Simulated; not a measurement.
# Ba₂CdTe₃, one structure, two calculations

Cell: a refined structure from the COD, ions relaxed with PBE at fixed cell.

Space group Pnma (No. 62); a = 9.8405, b = 4.7502, c = 19.1008 Å.

| site | Wyckoff | site symmetry | x | y | z |
| --- | --- | --- | --- | --- | --- |
| Ba1 | 4c | .m. | 0.0720 | 0.2500 | 0.7862 |
| Ba5 | 4c | .m. | 0.2467 | 0.2500 | 0.0374 |
| Cd | 4c | .m. | 0.1310 | 0.2500 | 0.3641 |
| Te13 | 4c | .m. | 0.0132 | 0.2500 | 0.5965 |
| Te17 | 4c | .m. | 0.1952 | 0.2500 | 0.2195 |
| Te21 | 4c | .m. | 0.3896 | 0.2500 | 0.4286 |

One atom of each set is listed.

First run. Computed with an electronic-structure code: DFT, PBE, plane waves and PAW, scalar-relativistic, 420 eV cutoff, Γ-centred 3×6×2 k-points, Fermi–Dirac smearing 0.02 eV.

| site | V_zz (10²¹ V/m²) | η |
| --- | --- | --- |
| Ba1 | -3.30 | 0.88 |
| Ba5 | -2.99 | 0.32 |
| Cd | -1.17 | 0.90 |
| Te13 | -24.3 | 0.88 |
| Te17 | 23.0 | 0.05 |
| Te21 | 22.2 | 0.04 |

Second run. The same atoms and settings, except that the functional is r2SCAN and the cutoff is 500 eV.

Task: Given the first result, estimate the second.

Result: 

```tsv
site	V_zz	η	change of V_zz
Ba1	-3.39	0.98	-0.09
Ba5	-3.19	0.29	-0.20
Cd	-1.20	0.95	-0.03
Te13	-23.7	0.86	+0.65
Te17	22.1	0.09	-0.85
Te21	21.3	0.01	-0.87
```

The largest change of V_zz is on Te21, from 22.2 to 21.3. In per cent, |V_zz| changes by +3 to +7 on Ba, +2 on Cd, -4 to -3 on Te (all sites that start above 0.5).

Without spin–orbit coupling the gradients at and beside Te can be off by some per cent, at some sites by more.

Of two timed runs behind this (inputs of 24 atoms), the shorter took 2.5 min of wall time and the longer 3.1 min, on 4 threads of Arm Neoverse V2. Launch command: `dft run input.yaml --threads 4 --pin off --max-ram 8192MiB --backend cpu --events-out ev --progress --plain --runs-dir out`. The hosts were shared, and the program was a development build.
